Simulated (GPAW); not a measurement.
# NbRh (Pmma) in GPAW: further runs

Runs on NbRh. Level: r2SCAN+U. Tasks: single point.

Program: GPAW 26.7.0. These are calculated values, not measurements. Logs are shortened: lines on timing, memory, paths and dates and some standing lists are left out, and cuts for length are marked. The log counts tension as positive stress, the text compression.

## 1. Starting point

Symmetry: Pmma, No. 51, orthorhombic system. The conventional cell has a = 4.510 Å, b = 2.813 Å, c = 4.808 Å, α = 90.00°, β = 90.00°, γ = 90.00°. Rh (site symmetry mm2) has 8 Nb at 2.74 to 2.83 Å and 4 Rh at 2.80 to 2.81 Å as nearest neighbours. Nb (site symmetry mm2) is surrounded by 8 Rh at 2.74 to 2.83 Å and 4 Nb at 2.81 to 2.85 Å.

## 2. Single point, r2SCAN+U

Input file run.py:

```python
from ase.dft.bandgap import bandgap
from ase.io import read, write
from ase.units import GPa
from gpaw import GPAW, PW

atoms = read('POSCAR')

calc = GPAW(mode=PW(600),
            xc='MGGA_X_R2SCAN+MGGA_C_R2SCAN',
            kpts={'size': (5, 7, 5), 'gamma': True},
            occupations={'name': 'fermi-dirac', 'width': 0.05},
            setups={'Nb': ':d,5.0', 'Rh': ':d,5.0'},
            nbands=49,
            convergence={'density': 1e-05, 'energy': 1e-05},
            maxiter=150,
            txt='gpaw.txt')
atoms.calc = calc
energy = atoms.get_potential_energy()
forces = atoms.get_forces()
stress = atoms.get_stress()
calc.write('gs.gpw')
write('result.traj', atoms)
print(f'Energy: {energy:.6f} eV')
print('Forces (eV/A):')
print(forces.round(4))
print('Stress (GPa):', (stress / GPa).round(3))
print('Fermi level:', round(calc.get_fermi_level(), 4), 'eV')
print(f'Gap: {bandgap(calc)[0]:.4f} eV, direct: {bandgap(calc, direct=True)[0]:.4f} eV')
```

Input file POSCAR:

```
NbRh
1.0
    4.5100000000      0.0000000000      0.0000000000
    0.0000000000      2.8130000000      0.0000000000
    0.0000000000      0.0000000000      4.8080000000
Rh Nb
2 2
Direct
    0.7500000000      0.5000000000      0.3280000000
    0.2500000000      0.5000000000      0.6720000000
    0.7500000000      0.0000000000      0.8180000000
    0.2500000000      0.0000000000      0.1820000000
```

Potentials or basis: GPAW PAW data sets (gpaw-data 1.2.1), pw.

Launch:

```bash
OMP_NUM_THREADS=1 python run.py
```

gpaw.txt:

```text
__  _  _
 | _ |_)|_||  |
 |__||  | ||/\| - 26.7.0

Input parameters:
  mode=PW(ecut=600.0),
  convergence={'density': 1e-05, 'energy': 1e-05},
  kpts=MonkhorstPack(size=(5, 7, 5), gamma=True),
  maxiter=150,
  nbands=49,
  occupations=Occupations(name='fermi-dirac', width=0.05),
  setups={'Nb': ':d,5.0', 'Rh': ':d,5.0'},
  xc=XC(name='MGGA_X_R2SCAN+MGGA_C_R2SCAN')

Diagonalizing LCAO Hamiltonian
Converting LCAO to pw mode
   .----------.
  /|          |
 * |          |
 | | Rh  Nb   |
 | |          |
 | |      Rh  |
 | .----------.
 |/ Nb       /
 *----------*

Atoms  # Å, Bohr magnetons
|   | symbol |        x |        y |        z |    initial magnetic moments |
|---|--------|----------|----------|----------|-----------------------------|
| 0 |     Rh | 3.382500 | 1.406500 | 1.577024 | ( 0.0000,  0.0000,  0.0000) |
| 1 |     Rh | 1.127500 | 1.406500 | 3.230976 | ( 0.0000,  0.0000,  0.0000) |
| 2 |     Nb | 3.382500 | 0.000000 | 3.932944 | ( 0.0000,  0.0000,  0.0000) |
| 3 |     Nb | 1.127500 | 0.000000 | 0.875056 | ( 0.0000,  0.0000,  0.0000) |

Unit cell  # Å
| periodic |        x |        y |        z |  lengths |    angles |
|----------|----------|----------|----------|----------|-----------|
|      yes | 4.510000 | 0.000000 | 0.000000 | 4.510000 | 90.000000 |
|      yes | 0.000000 | 2.813000 | 0.000000 | 2.813000 | 90.000000 |
|      yes | 0.000000 | 0.000000 | 4.808000 | 4.808000 | 90.000000 |

Number of symmetries: 4
Symmetry operations  # r_c * U_cc + t_c -> r_c
|   | kind |            matrix            |
|---|------|------------------------------|
| 0 |  E   |  1, 0, 0,  0, 1, 0,  0, 0, 1 |
| 1 |  σ   |  1, 0, 0,  0,-1, 0,  0, 0, 1 |
| 2 |  C2  | -1, 0, 0,  0, 1, 0,  0, 0,-1 |
| 3 |  i   | -1, 0, 0,  0,-1, 0,  0, 0,-1 |

BZ-sampling:
  Number of BZ points: 175
  Number of IBZ points: 52

  Monkhorst-Pack size: [5, 7, 5]
  Monkhorst-Pack shift: [0, 0, 0]

K-points  # in reciprocal-cell coordinates
|     |                                coordinates |     weight |
|-----|--------------------------------------------|------------|
|   0 | (  0.00000000,   0.00000000,   0.00000000) | 0.00571429 |
|   1 | (  0.00000000,   0.00000000,   0.20000000) | 0.01142857 |
|   2 | (  0.00000000,   0.00000000,   0.40000000) | 0.01142857 |
|   3 | (  0.00000000,   0.14285714,   0.00000000) | 0.01142857 |
|   4 | (  0.00000000,   0.14285714,   0.20000000) | 0.02285714 |
|   5 | (  0.00000000,   0.14285714,   0.40000000) | 0.02285714 |
|   6 | (  0.00000000,   0.28571429,   0.00000000) | 0.01142857 |
|   7 | (  0.00000000,   0.28571429,   0.20000000) | 0.02285714 |
|   8 | (  0.00000000,   0.28571429,   0.40000000) | 0.02285714 |
|   9 | (  0.00000000,   0.42857143,   0.00000000) | 0.01142857 |
| ... |                                            |            |
|  51 | (  0.40000000,   0.42857143,   0.40000000) | 0.02285714 |

Plane wave coefficients: 2051
Cutoff: 600.0 eV

Spin-components: 1 (collinear spins)
Bands:           49
Projectors:      24
Spin-degeneracy: 2
Datatype:        complex128

Parallelization:
  kpt:    1
  domain: 1
  band:   1

Density:
  Valence electrons: 56.0
  Components: 1
  Grid points: [27 16 28]
  Charge: 0.0  # |e|

Potential:
  Grid points: [27 16 28]

species:
  Rh:
    name:    Rhodium
    Z:       45.0
    valence: 15
    core:    30
    charge:  0.0  # [|e|]
    Hubbard: {U: 5.0,  # eV
              l: 2,
              scale: True}
    compensation charges:
      type: gauss
      rc: 0.38  # [Å]
      lmax: 2
    cutoffs:
      filter: 2.48  # [Å]
      core: 2.35  # [Å]
    projectors
    | kind |    occ | energy [eV] | rcut [Å] |
    |------|--------|-------------|----------|
    |   5s |  1.000 |      -4.297 |    1.270 |
    |   4p |  6.000 |     -50.429 |    1.381 |
    |   5p |  0.000 |      -0.852 |    1.381 |
    |   4d |  8.000 |      -5.942 |    1.244 |
    |    s |        |      22.915 |    1.270 |
    |    d |        |      21.270 |    1.244 |

    Using partial waves for Rh as LCAO basis

  Nb:
    name:    Niobium
    Z:       41.0
    valence: 13
    core:    28
    charge:  0.0  # [|e|]
    Hubbard: {U: 5.0,  # eV
              l: 2,
              scale: True}
    compensation charges:
      type: gauss
      rc: 0.40  # [Å]
      lmax: 2
    cutoffs:
      filter: 2.35  # [Å]
      core: 1.51  # [Å]
    projectors
    | kind |    occ | energy [eV] | rcut [Å] |
    |------|--------|-------------|----------|
    |   4s |  2.000 |     -58.361 |    1.323 |
    |   5s |  1.000 |      -3.980 |    1.323 |
    |   4p |  6.000 |     -34.526 |    1.323 |
    |   5p |  0.000 |      -1.111 |    1.323 |
    |   4d |  4.000 |      -3.041 |    1.244 |
    |    d |        |      24.171 |    1.244 |

    Using partial waves for Nb as LCAO basis

Reference energy: -468081.589579  # eV

eigensolver:
  PPCG
  Converge bands: occupied
  niter=2

density mixing:
  MSR1-Mixer
  Pratt-step length: 0.05
  Maximum mixing coefficient: 0.75
  Old densities: 10
  SVD Regularization: 0.005
  Good broyden scale: 1.0
  Trust region scale: 1.0
  Backstep threshold: 4.0
  History deletion threshold: 6.0
  Fourier metric: weight=20.0, sigma=0.015

occupation numbers:
  Fermi-Dirac:
    width: 0.0500  # eV

poisson solver:
  ecut: 4800.0  # eV

xc functional:
  name: MGGA_X_R2SCAN+MGGA_C_R2SCAN with 2 nearest neighbor stencil

convergence criteria:
- Maximum integral of absolute [dens]ity change: 1e-05 electrons / valence electron
- Maximum [total energy] change in last 3 cyles: 1e-05 eV / valence electron
- Maximum integral of absolute [eigenst]ate change: 4e-08 eV^2 / valence electron
maximum number of iterations: 150

SCF iterations
|iter     | |      energy | eigst |  dens |
|---------|-|-------------|-------|-------|
|iter:   1| |  -83.093739 | +0.27 |       |
|iter:   2| |  -67.896433 | -1.31 | -1.04 |
|iter:   3| |  -66.776448 | -1.14 | -1.11 |
|iter:   4| |  -66.273461 | -1.75 | -1.29 |
|iter:   5| |  -66.259633 | -2.17 | -1.54 |
|iter:   6| |  -66.396872 | -2.86 | -1.99 |
|iter:   7| |  -66.505096 | -2.83 | -2.21 |
|iter:   8| |  -66.554297 | -3.37 | -2.52 |
|iter:   9| |  -66.599306 | -3.19 | -2.63 |
|iter:  10| |  -66.648201 | -3.02 | -2.68 |
|iter:  11| |  -66.682218 | -2.95 | -2.68 |
|iter:  12| |  -66.688400 | -3.95 | -2.83 |
|iter:  13| |  -66.698984 | -3.18 | -2.92 |
|iter:  14| |  -66.705948 | -3.65 | -2.99 |
|iter:  15| |  -66.708716 | -3.56 | -3.09 |
|iter:  16| |  -66.711665 | -4.46 | -3.11 |
|iter:  17| |  -66.712314 | -4.42 | -3.35 |
|iter:  18| |  -66.714009 | -4.17 | -3.40 |
|iter:  19| |  -66.714342 | -4.26 | -3.50 |
|iter:  20| |  -66.715429 | -4.19 | -3.62 |
|iter:  21| |  -66.715768 | -4.65 | -3.68 |
|iter:  22| |  -66.715850c| -4.88 | -3.67 |
|iter:  23| |  -66.715946c| -5.57 | -4.15 |
|iter:  24| |  -66.715906c| -6.08 | -4.32 |
|iter:  25| |  -66.715896c| -7.29 | -4.87 |
|iter:  26| |  -66.715900c| -7.73c| -5.18c|

Converged in 26 steps
Energy contributions relative to reference atoms: (reference = -468081.589579)

Energy contributions:
  Kinetic:          47.788620
  Coulomb:         -47.863530
  Zero:             -1.146753
  External:          0.000000
  Xc:              -65.483402
  Entropy:          -0.021669
  Spinorbit:         0.000000
  ----------------------------
  Free energy:     -66.726734
  Extrapolated:    -66.715900

dipole moment: (0.000002, -20.584804, 0.000002)  # |e|*Ang

Fermi level: 12.321
Eigenvalues  # (at kpt = [0.000, 0.000, 0.000])
| band index |      eig [eV] | occ [0-2] |
|------------|---------------|-----------|
|          0 |       -45.123 |     2.000 |
|        ... |               |           |
|         21 |         9.436 |     2.000 |
|         22 |        10.030 |     2.000 |
|         23 |        10.171 |     2.000 |
|         24 |        10.266 |     2.000 |
|         25 |        10.327 |     2.000 |
|         26 |        10.653 |     2.000 |
[... 8 lines left out ...]
|         35 |        17.726 |     0.000 |
|         36 |        18.641 |     0.000 |
|        ... |               |           |
|         48 |        32.717 |     0.000 |

No gap
No difference between direct/indirect transitions

Forces  # eV/Ang
|        x |       y |        z |
|----------|---------|----------|
|  0.00030 | 0.00000 | -0.57901 |  # Rh   0
| -0.00030 | 0.00000 |  0.57901 |  # Rh   1
|  0.00029 | 0.00000 | -0.67468 |  # Nb   2
| -0.00029 | 0.00000 |  0.67468 |  # Nb   3

Stress tensor  # eV/Ang^3
|         x |         y |         z |
|-----------|-----------|-----------|
| -0.177695 |  0.000000 | -0.000001 |
|  0.000000 | -0.052760 |  0.000000 |
| -0.000001 |  0.000000 | -0.102583 |

# Writing to gs.gpw (mode='')
```

Run time: 8.4 min. Hardware: 1 thread of Arm Neoverse V2, shared host; peak memory 0.44 GiB.

What came out:

| Property | Result |
| --- | --- |
| Free energy | -66.7267 eV |
| Pressure | 17.8 GPa |
| Largest force | 0.675 eV/Å |
| Band gap on the k mesh | none (metal or under the smearing width) |

Forces on the atoms (eV/Å):
```
Rh   0.000  0.000 -0.579
Rh   0.000  0.000  0.579
Nb   0.000  0.000 -0.675
Nb   0.000  0.000  0.675
```

Stress tensor (GPa, compression positive):
```
28.47  0.00  0.00
 0.00  8.45  0.00
 0.00  0.00 16.44
```

Levels at points of the mesh, in eV from the Fermi level:
```tsv
k point	band 25	band 26	band 27	band 28	band 29	band 30	band 31	band 32
(0.00, 0.00, 0.00)	-2.05	-1.99	-1.67	-1.45	-0.12	1.33	1.58	4.62
```

Caveat: the PAW data sets were made with another functional, which shifts forces and pressure a little; U without spin polarisation on a metal has little footing; the U is typed as a test and isn't derived for this compound.

## 3. Single point, r2SCAN+U

Changes to run.py since step 2:

```diff
@@ -2,6 +2,7 @@
 from ase.io import read, write
-from ase.units import GPa
+from ase.units import Bohr, GPa
 from gpaw import GPAW, PW
+from gpaw.elf import elf_from_dft_calculation
 
-atoms = read('POSCAR')
+atoms = read('NbRh.xyz')
 
@@ -11,3 +12,3 @@
             occupations={'name': 'fermi-dirac', 'width': 0.05},
-            setups={'Nb': ':d,5.0', 'Rh': ':d,5.0'},
+            setups={'Nb': ':d,6.0', 'Rh': ':d,6.0'},
             nbands=49,
@@ -28 +29,6 @@
 print(f'Gap: {bandgap(calc)[0]:.4f} eV, direct: {bandgap(calc, direct=True)[0]:.4f} eV')
+
+# fields on the real-space grid
+write('density.cube', atoms, data=calc.get_pseudo_density() * Bohr**3)
+write('potential.cube', atoms, data=calc.get_electrostatic_potential())
+write('elf.cube', atoms, data=elf_from_dft_calculation(calc).data)
```

Input file NbRh.xyz:

```xyz
4
Lattice="4.5100000000 0.0000000000 0.0000000000 0.0000000000 2.8130000000 0.0000000000 0.0000000000 0.0000000000 4.8080000000" Properties=species:S:1:pos:R:3 pbc="T T T"
Rh     3.3825000000      1.4065000000      1.5770240000
Rh     1.1275000000      1.4065000000      3.2309760000
Nb     3.3825000000      0.0000000000      3.9329440000
Nb     1.1275000000      0.0000000000      0.8750560000
```

Potentials or basis: GPAW PAW data sets (gpaw-data 1.2.1), pw.

Launch:

```bash
OMP_NUM_THREADS=1 python run.py
```

gpaw.txt:

```text
__  _  _
 | _ |_)|_||  |
 |__||  | ||/\| - 26.7.0

Input parameters:
  mode=PW(ecut=600.0),
  convergence={'density': 1e-05, 'energy': 1e-05},
  kpts=MonkhorstPack(size=(5, 7, 5), gamma=True),
  maxiter=150,
  nbands=49,
  occupations=Occupations(name='fermi-dirac', width=0.05),
  setups={'Nb': ':d,6.0', 'Rh': ':d,6.0'},
  xc=XC(name='MGGA_X_R2SCAN+MGGA_C_R2SCAN')

Diagonalizing LCAO Hamiltonian
Converting LCAO to pw mode
   .----------.
  /|          |
 * |          |
 | | Rh  Nb   |
 | |          |
 | |      Rh  |
 | .----------.
 |/ Nb       /
 *----------*

Atoms  # Å, Bohr magnetons
|   | symbol |        x |        y |        z |    initial magnetic moments |
|---|--------|----------|----------|----------|-----------------------------|
| 0 |     Rh | 3.382500 | 1.406500 | 1.577024 | ( 0.0000,  0.0000,  0.0000) |
| 1 |     Rh | 1.127500 | 1.406500 | 3.230976 | ( 0.0000,  0.0000,  0.0000) |
| 2 |     Nb | 3.382500 | 0.000000 | 3.932944 | ( 0.0000,  0.0000,  0.0000) |
| 3 |     Nb | 1.127500 | 0.000000 | 0.875056 | ( 0.0000,  0.0000,  0.0000) |

Unit cell  # Å
| periodic |        x |        y |        z |  lengths |    angles |
|----------|----------|----------|----------|----------|-----------|
|      yes | 4.510000 | 0.000000 | 0.000000 | 4.510000 | 90.000000 |
|      yes | 0.000000 | 2.813000 | 0.000000 | 2.813000 | 90.000000 |
|      yes | 0.000000 | 0.000000 | 4.808000 | 4.808000 | 90.000000 |

Number of symmetries: 4
Symmetry operations  # r_c * U_cc + t_c -> r_c
|   | kind |            matrix            |
|---|------|------------------------------|
| 0 |  E   |  1, 0, 0,  0, 1, 0,  0, 0, 1 |
| 1 |  σ   |  1, 0, 0,  0,-1, 0,  0, 0, 1 |
[... 166 lines left out ...]
|iter:  23| |  -64.405056 | -3.13 | -3.13 |
|iter:  24| |  -64.404909 | -3.73 | -3.18 |
|iter:  25| |  -64.413713 | -3.14 | -3.14 |
|iter:  26| |  -64.415193 | -3.88 | -3.46 |
|iter:  27| |  -64.416377 | -3.72 | -3.67 |
|iter:  28| |  -64.417136 | -3.89 | -3.83 |
|iter:  29| |  -64.417747 | -4.27 | -3.74 |
|iter:  30| |  -64.417780 | -6.12 | -4.23 |
|iter:  31| |  -64.417784c| -7.22 | -4.61 |
|iter:  32| |  -64.417800c| -6.75 | -4.85 |
|iter:  33| |  -64.417819c| -6.90 | -4.91 |
|iter:  34| |  -64.417817c| -7.82c| -5.33c|

Converged in 34 steps
Energy contributions relative to reference atoms: (reference = -468081.589579)

Energy contributions:
  Kinetic:          78.901884
  Coulomb:         -69.700416
  Zero:             -1.569430
  External:          0.000000
  Xc:              -72.038801
  Entropy:          -0.022110
  Spinorbit:         0.000000
  ----------------------------
  Free energy:     -64.428872
  Extrapolated:    -64.417817

dipole moment: (0.000002, -20.496378, 0.000002)  # |e|*Ang

Fermi level: 12.406
Eigenvalues  # (at kpt = [0.000, 0.000, 0.000])
| band index |      eig [eV] | occ [0-2] |
|------------|---------------|-----------|
|          0 |       -44.926 |     2.000 |
|        ... |               |           |
|         20 |         8.998 |     2.000 |
|         21 |         9.301 |     2.000 |
|         22 |         9.310 |     2.000 |
|         23 |         9.739 |     2.000 |
|         24 |         9.895 |     2.000 |
|         25 |        10.073 |     2.000 |
[... 8 lines left out ...]
|         34 |        18.161 |     0.000 |
|         35 |        18.205 |     0.000 |
|        ... |               |           |
|         48 |        32.672 |     0.000 |

No gap
No difference between direct/indirect transitions

Forces  # eV/Ang
|        x |       y |        z |
|----------|---------|----------|
| -0.00016 | 0.00000 | -0.31104 |  # Rh   0
|  0.00016 | 0.00000 |  0.31104 |  # Rh   1
| -0.00013 | 0.00000 | -0.45638 |  # Nb   2
|  0.00013 | 0.00000 |  0.45638 |  # Nb   3

Stress tensor  # eV/Ang^3
|         x |         y |         z |
|-----------|-----------|-----------|
| -0.232484 |  0.000000 | -0.000001 |
|  0.000000 | -0.117337 |  0.000000 |
| -0.000001 |  0.000000 | -0.124767 |

# Writing to gs.gpw (mode='')
```

It took 11 min on 1 thread of Arm Neoverse V2, shared host; peak memory 0.44 GiB.

Results:

- Free energy: -64.4289 eV
- Pressure: 25.3 GPa
- Largest force: 0.456 eV/Å
- Band gap on the k mesh: none (metal or under the smearing width)

Forces in eV/Å, atoms in the order of the input:
```
Rh   0.000  0.000 -0.311
Rh   0.000  0.000  0.311
Nb   0.000  0.000 -0.456
Nb   0.000  0.000  0.456
```

Caveat: the PAW data sets were made with another functional, which shifts forces and pressure a little; U without spin polarisation on a metal has little footing; the U is typed as a test and isn't derived for this compound.
